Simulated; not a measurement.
# NaFeAs (P4/nmm): a series of runs

Aim: see how the results for NaFeAs move with the level of theory and the settings. Levels: PBE, PBE+D3(BJ), PBE+D4. Tasks: single point, relaxation of cell and atoms.

All numbers are computed with an electronic-structure code; they aren't measurements. Logs are shortened: lines on timing, memory, paths and dates and some standing lists are left out, and cuts for length are marked.

## 1. The structure

The structure is tetragonal, space group P4/nmm (No. 129). The conventional cell has a = 3.877 Å, b = 3.877 Å, c = 7.322 Å, α = 90.00°, β = 90.00°, γ = 90.00°. Around As (site symmetry 4mm) lie 4 Fe at 2.49 Å. Fe (site symmetry -4m2) is surrounded by 4 As at 2.49 Å and 4 Fe at 2.74 Å. Around Na (site symmetry 4mm) lie 5 As at 2.94 to 3.14 Å and 4 Fe at 3.26 Å.

The cell is a database's computed one.

## 2. Single point, PBE, collinear spin, ferromagnetic start

Input file input.yaml:

```yaml
crystal:
  lattice:
    - [3.87676772, 0.0, 0.0]
    - [0.0, 3.87676772, 0.0]
    - [0.0, 0.0, 7.32216623]
  atoms:
    - { symbol: As, position: [0.0, 0.5, 0.78628083] }
    - { symbol: As, position: [0.5, 0.0, 0.21371917] }
    - { symbol: Fe, position: [0.5, 0.5, 0.0], spin: 3.0 }
    - { symbol: Fe, position: [0.0, 0.0, 0.0], spin: 3.0 }
    - { symbol: Na, position: [0.5, 0.0, 0.6428157] }
    - { symbol: Na, position: [0.0, 0.5, 0.3571843] }
hamiltonian:
  xc: pbe
  pseudopotentials: { kind: paw }
magnetization:
  spin_polarized: true
kpoints:
  mp_grid: { grid: [7, 7, 4] }
scf:
  occupations: { method: gaussian, width: 0.013 }
output:
  forces: true
  stress: true
  eigenvalues: true
  write_density: true
  write_potential: true
  elf: true
  volumetric_format: npy
```

Potentials or basis: built-in PAW.

On the command line:

```bash
dft run input.yaml --threads 2 --pin off --max-ram 5632MiB --backend cpu --events-out ev --progress --plain --runs-dir out
```

Standard output:

```text
Warning: RAYON_NUM_THREADS=2 ignored (pool sized by the plan → 2); use --threads N
Engine: dft, aarch64-unknown-linux-gnu
Pseudopotentials: kind: paw
Pseudopotential: As, paw, valence charge 15, recommended cutoff 420 eV (normal), As.paw
Pseudopotential: Fe, paw, valence charge 16, recommended cutoff 420 eV (normal), Fe.paw
Pseudopotential: Na, paw, valence charge 9, recommended cutoff 420 eV (normal), Na.paw
Functional definition: PBE
  parameter kappa = 0.804
  parameter beta = 0.06672455060314922
  exchange = pbe_x(kappa = kappa, mu = beta*pi^2/3)
  correlation = pbe_c(beta = beta)
Crystal: 6 atoms, lattice volume = 110.047 Å³
Basis set: ecut = 420 eV, 2153 PW (Γ), exchange–correlation on 54×54×100 points (8 copies of the dense FFT grid, shifted against one another)
Bands: 52, of which v1, the nominal top of the filled ones, is band 40 counted from 1 (39 counted from 0)
Symmetry: 16 space group operations
Space group: P4/nmm (ITA 129), of the structure as read, at distance tolerance 4.8e-5 Å
Magnetic group: BNS 129.411 (UNI 1071), of the structure as read, at distance tolerance 4.8e-5 Å
k-points: 30 of 196
Non-local potential: As, projectors of the file, l = 0: 2, l = 1: 2, l = 2: 3, l = 3: 1
Non-local potential: Fe, projectors of the file, l = 0: 3, l = 1: 2, l = 2: 3, l = 3: 1
Non-local potential: Na, projectors of the file, l = 0: 3, l = 1: 2, l = 2: 1
PAW form: soft (Blöchl's): semilocal exchange-correlation on the pseudo side does not see the compensation charge
PAW one-centre angular grid: As, 590 points (default); XC on 64 Gauss nodes
PAW one-centre angular grid: Fe, 590 points (default); XC on 64 Gauss nodes
PAW one-centre angular grid: Na, 110 points (default); XC on 64 Gauss nodes
Initial density: superposition of atomic densities (chi_scale 0.1, normalization cell, long waves kept (reshape's long-wave potential 0.17 eV rms))
Starting moments: Σ|m| = 6 μB on 2 of 6 sites
Initial wavefunctions: pseudopotential atomic-orbital guess
Functional: x = pbe(κ = 0.804, μ = 0.2195149727645171), c = pbe(β = 0.06672455060314922)
SCF iter   1: F=—  HF=-21646.718963 eV  |F-HF|=—  |Δ(HF+E_count)|=         —  Δρ=2.89e-2 (↑2.35e-2 ↓2.89e-2)  dr2=2.68e0  dr2_m=1.19e-1  M=5.101 μB ∫|m|=5.490 μB  β_m=0.30  ethr=3.10e-3  ⟨swp⟩=5.7  Hψ=10421  notcnv=0
Mixer restart at iter 1: flushing history
preconditioner: auto → Resta (q_TF=auto, 2.587 Å⁻¹)  ε∞=7.1  [insulator: Δε(μ)=0.027 eV  Ē_g=7.574 eV  σ=0.013 eV  W_gap=0.86  n_scr=38 (ndim 8)  ℏωp=18.7 eV  f_vac=0.010  D(μ)=0.22/eV (n_scr^D=0)  ε∞_Penn≈7.1]
spin=Collinear: Resta preconditioning applied to the charge; magnetization (m = ρ↑ − ρ↓) channel mixes plain (no charge-response kernel on spin).
SCF iter   2: F=—  HF=-21647.073426 eV  |F-HF|=—  |Δ(HF+E_count)|=   3.54e-1  Δρ=2.01e-2 (↑1.63e-2 ↓2.01e-2)  dr2=1.30e0  dr2_m=7.10e-2  M=5.092 μB ∫|m|=5.477 μB  β_m=0.58  ethr=3.10e-3  ⟨swp⟩=2.0  Hψ=3996  notcnv=0  defer=328
preconditioner: auto → Kerker (q_TF=auto, 2.587 Å⁻¹)  [metal: Δε(μ)=0.007 eV  Ē_g=7.645 eV  σ=0.013 eV  W_gap=0.28  n_scr=38 (ndim 8)  ℏωp=18.7 eV  f_vac=0.015  D(μ)=1.67/eV (n_scr^D=6)]
spin=Collinear: Kerker preconditioning applied to the charge; magnetization (m = ρ↑ − ρ↓) channel mixes plain (no charge-response kernel on spin).
SCF iter   3: F=—  HF=-21647.524333 eV  |F-HF|=—  |Δ(HF+E_count)|=   4.51e-1  Δρ=1.16e-2 (↑4.30e-3 ↓1.16e-2)  dr2=3.77e-1  dr2_m=2.63e-2  M=4.891 μB ∫|m|=5.314 μB  β_m=0.60  ethr=1.63e-3  ⟨swp⟩=2.6  Hψ=4856  notcnv=0  defer=328
SCF iter   4: F=—  HF=-21647.560940 eV  |F-HF|=—  |Δ(HF+E_count)|=   3.66e-2  Δρ=1.05e-2 (↑1.05e-2 ↓8.73e-3)  dr2=7.93e-2  dr2_m=8.35e-2  M=4.588 μB ∫|m|=5.072 μB  β_m=0.80  ethr=4.72e-4  ⟨swp⟩=2.9  Hψ=4813  notcnv=0  defer=322
SCF iter   5: F=—  HF=-21647.547494 eV  |F-HF|=—  |Δ(HF+E_count)|=         —  Δρ=4.31e-3 (↑3.01e-3 ↓4.31e-3)  dr2=4.27e-2  dr2_m=1.17e-2  M=4.553 μB ∫|m|=5.040 μB  β_m=0.80  ethr=9.91e-5  ⟨swp⟩=2.2  Hψ=3961  notcnv=0  defer=322
Mixer restart at iter 5: flushing history
SCF iter   6: F=—  HF=-21647.545389 eV  |F-HF|=—  |Δ(HF+E_count)|=   2.11e-3  Δρ=3.23e-3 (↑3.23e-3 ↓1.29e-3)  dr2=1.74e-2  dr2_m=2.87e-3  M=4.528 μB ∫|m|=5.017 μB  β_m=0.90  ethr=5.33e-5  ⟨swp⟩=2.0  Hψ=3795  notcnv=0  defer=322
SCF iter   7: F=—  HF=-21647.549863 eV  |F-HF|=—  |Δ(HF+E_count)|=   4.47e-3  Δρ=2.83e-3 (↑2.83e-3 ↓1.47e-3)  dr2=2.08e-2  dr2_m=5.21e-4  M=4.541 μB ∫|m|=5.033 μB  β_m=0.70  ethr=2.18e-5  ⟨swp⟩=3.0  Hψ=6215  notcnv=0  defer=322
SCF iter   8: F=—  HF=-21647.545121 eV  |F-HF|=—  |Δ(HF+E_count)|=   4.74e-3  Δρ=6.42e-4 (↑3.88e-4 ↓6.42e-4)  dr2=2.34e-3  dr2_m=1.53e-4  M=4.533 μB ∫|m|=5.026 μB  β_m=0.85  ethr=2.18e-5  ⟨swp⟩=2.6  Hψ=5057  notcnv=0  defer=327
SCF iter   9: F=—  HF=-21647.544930 eV  |F-HF|=—  |Δ(HF+E_count)|=   1.91e-4  Δρ=4.71e-4 (↑2.54e-4 ↓4.71e-4)  dr2=8.72e-4  dr2_m=1.61e-5  M=4.541 μB ∫|m|=5.038 μB  β_m=0.76  ethr=2.93e-6  ⟨swp⟩=2.0  Hψ=4369  notcnv=0  defer=327
SCF iter  10: F=—  HF=-21647.544845 eV  |F-HF|=—  |Δ(HF+E_count)|=   8.57e-5  Δρ=1.86e-4 (↑1.59e-4 ↓1.86e-4)  dr2=1.87e-4  dr2_m=8.47e-7  M=4.541 μB ∫|m|=5.038 μB  β_m=0.84  ethr=1.09e-6  ⟨swp⟩=2.0  Hψ=4222  notcnv=0  defer=327
SCF iter  11: F=—  HF=-21647.544846 eV  |F-HF|=—  |Δ(HF+E_count)|=   1.53e-6  Δρ=7.78e-5 (↑6.81e-5 ↓7.78e-5)  dr2=1.10e-5  dr2_m=3.53e-6  M=4.540 μB ∫|m|=5.038 μB  β_m=0.83  ethr=2.34e-7  ⟨swp⟩=2.6  Hψ=4527  notcnv=0  defer=327
SCF iter  12: F=—  HF=-21647.544901 eV  |F-HF|=—  |Δ(HF+E_count)|=   5.45e-5  Δρ=3.45e-5 (↑2.37e-5 ↓3.45e-5)  dr2=3.25e-6  dr2_m=6.11e-8  M=4.540 μB ∫|m|=5.038 μB  β_m=0.91  ethr=1.37e-8  ⟨swp⟩=2.0  Hψ=4907  notcnv=0  defer=327
SCF iter  13: F=—  HF=-21647.544901 eV  |F-HF|=—  |Δ(HF+E_count)|=   7.94e-7  Δρ=2.05e-5 (↑2.05e-5 ↓9.10e-6)  dr2=4.11e-7  dr2_m=1.59e-7  M=4.541 μB ∫|m|=5.039 μB  β_m=0.96  ethr=4.06e-9  ⟨swp⟩=2.0  Hψ=4913  notcnv=0  defer=327
SCF iter  14: F=—  HF=-21647.544901 eV  |F-HF|=—  |Δ(HF+E_count)|=   5.42e-8  Δρ=4.09e-6 (↑4.09e-6 ↓3.26e-6)  dr2=8.29e-8  dr2_m=2.89e-9  M=4.541 μB ∫|m|=5.039 μB  β_m=0.98  ethr=5.14e-10  ⟨swp⟩=3.0  Hψ=5665  notcnv=0  defer=327
SCF iter  15: F=-21647.544901 eV  HF=-21647.544901 eV  |F-HF|=2.79e-8  |Δ(HF+E_count)|=   3.54e-9  Δρ=4.07e-6 (↑2.17e-6 ↓4.07e-6)  dr2=3.99e-8  dr2_m=1.33e-9  M=4.541 μB ∫|m|=5.039 μB  ethr=1.04e-10  ⟨swp⟩=11.0  Hψ=19627  notcnv=0
SCF 1 converged in 15 iterations: F = -21647.544901 eV  dr2 = 3.99e-8
SCF converged after 15 iterations
Magnetization: 4.5409 μB (42.2704 up, 37.7296 down)
Absolute magnetization: 5.0392 μB (∫|ρ↑−ρ↓|, with the PAW one-centre terms)
Spin contamination: 0.1777 ħ² per cell (⟨S²⟩ above its minimum at these occupations)
Per-site moments (μB) at R_I (Å): [(-0.06278399800876085, 1.027630495982668), (-0.06278399800876093, 1.027630495982668), (2.279972880163717, 1.027630495982668), (2.279972880163717, 1.027630495982668), (0.007455845267600555, 1.210964188891388), (0.0074558452676003, 1.210964188891388)]
Free energy (F): -21647.544901 eV
Harris-Foulkes:  -21647.544901 eV  (|F-HF|=2.79e-8)
Internal energy: -21647.544725 eV  (E = F + TS)
E sigma→0 (E₀):  -21647.544813 eV
Entropy (-TS):   -0.000177 eV (-0.029 meV/atom)
Fermi energy:    9.448680 eV
--- Per-component energies (eV) ---
  E_band       = -1531.197866
  E_kinetic    = 1145.604402
  E_local      = -13428.237355  (includes V_loc(G=0)·N_el)
  E_nonlocal   = -666.073344
  E_hartree    = 6098.837152
  E_xc         = -470.664684
  E_vxc        = -560.376148  (∫ρ·V_xc dr)
  E_paw        = -6933.441981  (= ΣΔE_a)
  E_vpaw       = -219.771275  (= ΣTr[D̂ρ^β])
  E_aug_tail   = 0.001803  (compensation charges beyond the density's cutoff)
  E_ewald      = -7393.570718
  E_smearing   = -0.000177  (= −TS)
  E_closure    = 0.000000  (closes the sum)
  Σ components = -21647.544901   (vs F -21647.544901, Δ=0.00e0)
--- Forces (eV/Å), atoms counted from 1 ---
  atom   1  As     0.00000000     0.00000000     0.46419225
  atom   2  As     0.00000000     0.00000000    -0.46419225
  atom   3  Fe     0.00000000     0.00000000    -0.00000000
  atom   4  Fe     0.00000000     0.00000000     0.00000000
  atom   5  Na    -0.00000000     0.00000000     0.03365856
  atom   6  Na    -0.00000000     0.00000000    -0.03365856
  max |Σ_I F_I| component: 5.55e-17 eV/Å
--- Stress (GPa, compression-positive) ---
       -2.318756       0.000000       0.000000
        0.000000      -2.318756       0.000000
        0.000000       0.000000      -1.593646
  P = ⅓ Tr σ = -2.0771 GPa (-20.771 kbar)
--- Band table (eV; the first three rows and the last of 60) ---
  k-point 0 ↑: bands = ["-78.7666", "-78.7501", "-44.9205", "-44.9205", "-44.8392", "-44.8392", "-44.7007", "-44.6826", "-42.7106", "-42.7066", "-25.8034", "-25.8024", "-25.7959", "-25.7956", "-25.7815", "-25.7815", "-25.7815", "-25.7815", "-25.7648", "-25.7647", "-14.6543", "-14.6543", "-14.6323", "-14.6323", "-14.6308", "-14.6056", "-2.4084", "-1.4021", "4.1935", "5.0422", "5.7832", "5.7832", "6.2910", "7.0969", "7.0969", "7.3933", "7.6497", "7.8668", "8.7398", "8.7398", "8.8874", "9.5428", "10.7937", "11.1655", "11.1655", "13.2304", "13.7190", "14.4286", "15.2727", "15.3432", "15.3432", "17.6653"]
  k-point 1 ↑: bands = ["-78.7667", "-78.7501", "-44.9205", "-44.9205", "-44.8392", "-44.8392", "-44.7007", "-44.6826", "-42.7106", "-42.7066", "-25.8034", "-25.8024", "-25.7959", "-25.7956", "-25.7815", "-25.7815", "-25.7815", "-25.7815", "-25.7648", "-25.7647", "-14.6543", "-14.6543", "-14.6323", "-14.6323", "-14.6306", "-14.6059", "-2.3668", "-1.4675", "4.3623", "4.9650", "5.7790", "5.7790", "6.2911", "7.1048", "7.1048", "7.5010", "7.6537", "7.8668", "8.7302", "8.7632", "8.7632", "8.8874", "11.0616", "11.0616", "11.7954", "13.2344", "13.6811", "14.3410", "14.8838", "15.7550", "15.7550", "17.8333"]
  k-point 2 ↑: bands = ["-78.7667", "-78.7501", "-44.9205", "-44.9205", "-44.8392", "-44.8392", "-44.7007", "-44.6826", "-42.7106", "-42.7066", "-25.8034", "-25.8024", "-25.7959", "-25.7956", "-25.7815", "-25.7815", "-25.7815", "-25.7815", "-25.7648", "-25.7647", "-14.6543", "-14.6543", "-14.6323", "-14.6323", "-14.6303", "-14.6062", "-2.3189", "-1.5386", "4.6909", "4.7308", "5.7748", "5.7748", "6.2911", "7.1126", "7.1126", "7.6577", "7.8668", "7.8938", "7.9187", "8.7880", "8.7880", "8.8874", "10.9621", "10.9621", "12.8951", "12.9747", "13.6382", "14.2735", "14.4574", "16.4218", "16.4218", "17.1648"]
  k-point 29 ↓: bands = ["-76.1514", "-76.1505", "-42.7047", "-42.7045", "-42.3265", "-42.3220", "-42.2674", "-42.2664", "-42.2197", "-42.2151", "-25.8114", "-25.8113", "-25.8113", "-25.8113", "-25.7932", "-25.7932", "-25.7920", "-25.7920", "-25.7750", "-25.7750", "-14.6668", "-14.6664", "-14.6388", "-14.6361", "-14.6145", "-14.6125", "-1.0013", "-0.9497", "4.9041", "4.9777", "6.2403", "6.4741", "6.9737", "7.1956", "8.2889", "8.3863", "8.4706", "8.5423", "9.9826", "10.0753", "10.1721", "10.1774", "11.0414", "11.0724", "12.9355", "13.6439", "14.2315", "14.6535", "14.6767", "15.2583", "15.6602", "16.0300"]
```

Wall time 21 s (2 threads of Arm Neoverse V1, shared host); peak memory 0.57 GiB.

What came out:

- Free energy: -21647.5449 eV
- Pressure: -2.1 GPa
- Largest force: 0.464 eV/Å
- Band gap on the k mesh: none (metal or under the smearing width)
- Net moment: 4.54 μB per cell
- Absolute moment: 5.04 μB per cell
- Site moments: As -0.06; Fe +2.28; Na +0.01 μB

Forces in eV/Å, atoms in the order of the input:
```
As   0.000  0.000  0.464
As   0.000  0.000 -0.464
Fe   0.000  0.000  0.000
Fe   0.000  0.000  0.000
Na   0.000  0.000  0.034
Na   0.000  0.000 -0.034
```

Levels at points of the mesh, in eV from the Fermi level:
Spin up:
| k point | band 39 | band 40 | band 41 | band 42 | band 43 | band 44 | band 45 | band 46 |
| --- | --- | --- | --- | --- | --- | --- | --- | --- |
| (0.00, 0.00, 0.00) | -0.71 | -0.71 | -0.56 | 0.09 | 1.35 | 1.72 | 1.72 | 3.78 |
| (0.00, 0.00, -0.50) | -1.53 | -0.66 | -0.66 | -0.56 | 1.51 | 1.51 | 3.45 | 3.53 |
Spin down:
```csv
k point,band 36,band 37,band 38,band 39,band 40,band 41
"(0.00, 0.00, 0.00)",-0.63,-0.09,0.61,0.95,0.95,1.32
"(0.00, 0.00, -0.50)",-0.58,-0.09,-0.07,0.97,0.97,1.32
```

Caveat: only a ferromagnetic start was run, and an antiferromagnetic order may lie lower in energy.

[end of part 1 of 2]
